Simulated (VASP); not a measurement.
# Find the fault: AlN, X-ray absorption by the Bethe-Salpeter equation

AlN, F-43m (no. 216), 2 atoms in the cell. PBE, X-ray absorption, Bethe-Salpeter equation; PAW potentials Al_GW, N_GW (PBE set).

The run ends normally, but its results are wrong: shape of the absorption spectrum off by up to 0.62 of the largest value.

The input:

INCAR.step1:
```
SYSTEM = AlN
ALGO = Normal ; EDIFF = 1E-8
ENCUT = 450 ; GGA = PE
ISMEAR = 0 ; LASPH = .TRUE.
LCHARG = .FALSE. ; LWAVE = .TRUE.
PREC = Normal ; SIGMA = 0.01
```

INCAR.step2, as INCAR.step1 but for:
```
- ALGO = Normal
+ ALGO = Exact
+ ISTART = 1
+ LOPTICS = .TRUE.
+ NBANDS = 64
+ NELM = 1
```

INCAR.step3, as INCAR.step2 but for:
```
- ALGO = Exact
- LOPTICS = .TRUE.
- NELM = 1
+ ALGO = EVGW0
+ ENCUTGW = 150
+ KPAR = 4
+ NBANDSGW = 24
+ NELMGW = 1
+ NOMEGA = 48
+ PRECFOCK = Fast
```

INCAR.step4:
```
SYSTEM = AlN
ALGO = BSE ; ANTIRES = 0
CH_AMPLIFICATION = 1000.0 ; CLL = 0
CLN = 1 ; CLNT = 1
CSHIFT = 0.3 ; EDIFF = 1E-8
ENCUT = 450 ; ENCUTGW = 150
GGA = PE ; IBSE = 2
ISMEAR = 0 ; ISTART = 1
LASPH = .TRUE. ; LCHARG = .FALSE.
LWAVE = .FALSE. ; NBANDS = 64
NBANDSO = 0 ; NBANDSV = 12
PREC = Normal ; PRECFOCK = Fast
SIGMA = 0.01
```

KPOINTS:
```
Automatic mesh
0
Gamma
  4 4 4
  0 0 0
```

POSCAR:
```
AlN
1.0
    0.0000000000      2.1839935596      2.1839935596
    2.1839935596      0.0000000000      2.1839935596
    2.1839935596      2.1839935596      0.0000000000
Al N
1 1
Direct
    0.0000000000      0.0000000000      0.0000000000
    0.2500000000      0.2500000000      0.2500000000
```

Commands (each step's output is kept before the next begins):
```
cat potpaw_PBE.64/Al_GW/POTCAR potpaw_PBE.64/N_GW/POTCAR > POTCAR
cp INCAR.step1 INCAR
mpirun -np 4 vasp_std > vasp.out
cp INCAR.step2 INCAR
mpirun -np 4 vasp_std > vasp.out
cp INCAR.step3 INCAR
mpirun -np 4 vasp_std > vasp.out
cp INCAR.step4 INCAR
mpirun -np 4 vasp_std > vasp.out
```

## Answer

Cause: valence bands only.

Changes that mend it:
```
(step 4)
+ ICORELEVEL = 2
```

The working inputs serve as the yardstick here. Their own meshes and cutoffs needn't be converged.

Time and hardware: 3 timed runs behind this (inputs of 2 atoms) took 16 s to 4.2 h of wall time each, on 4 MPI ranks of Intel Xeon Platinum 8488C (Sapphire Rapids). Of these: PBE relaxation, 4.2 h. The hosts were shared, so the times are rough.
